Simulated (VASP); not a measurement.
Bi2TeSe2, 5 atoms in the cell. It takes space group R-3m (No. 166, trigonal). The conventional cell has a = 4.145 Å, b = 4.145 Å, c = 28.872 Å, α = 90.00°, β = 90.00°, γ = 120.00°. Around Bi (site symmetry 3m) lie 3 Se at 2.90 Å and 3 Te at 3.04 Å. Se (site symmetry 3m) has 3 Bi at 2.90 Å as nearest neighbours. Te (site symmetry -3m) has 6 Bi at 3.04 Å as nearest neighbours. 

| Item | Value |
| --- | --- |
| Program | VASP 6.6.1 |
| Task | single point |
| Functional | PBE |
| Potentials or basis | VASP PAW PBE potentials, release 64 (Bi_d, Se, Te) |
| Cutoff | 520 eV |
| k mesh | 9 × 9 × 9 |
| Occupations | fermi-dirac, width 0.1 eV |
| Spin | no spin polarisation |
| Dipole correction | no |
| Further INCAR settings | ALGO = Fast; EDIFF = 1e-06; NBANDS = 32 |

Potentials or basis: VASP PAW PBE potentials, release 64 (Bi_d, Se, Te).

Run with:

```console
$ cat potpaw_PBE.64/Bi_d/POTCAR potpaw_PBE.64/Se/POTCAR potpaw_PBE.64/Te/POTCAR > POTCAR
$ mpirun -np 1 vasp_std > vasp.out
```

Hardware: 1 thread of Intel(R) Xeon(R) 6975P-C (Granite Rapids), on a shared host.

Q: How long does it take, and how much memory?

A: Run time: 4 min on 1 thread of Intel(R) Xeon(R) 6975P-C (Granite Rapids) (shared host), peak memory 0.53 GiB. Counts: scf iterations 14, k points 85.
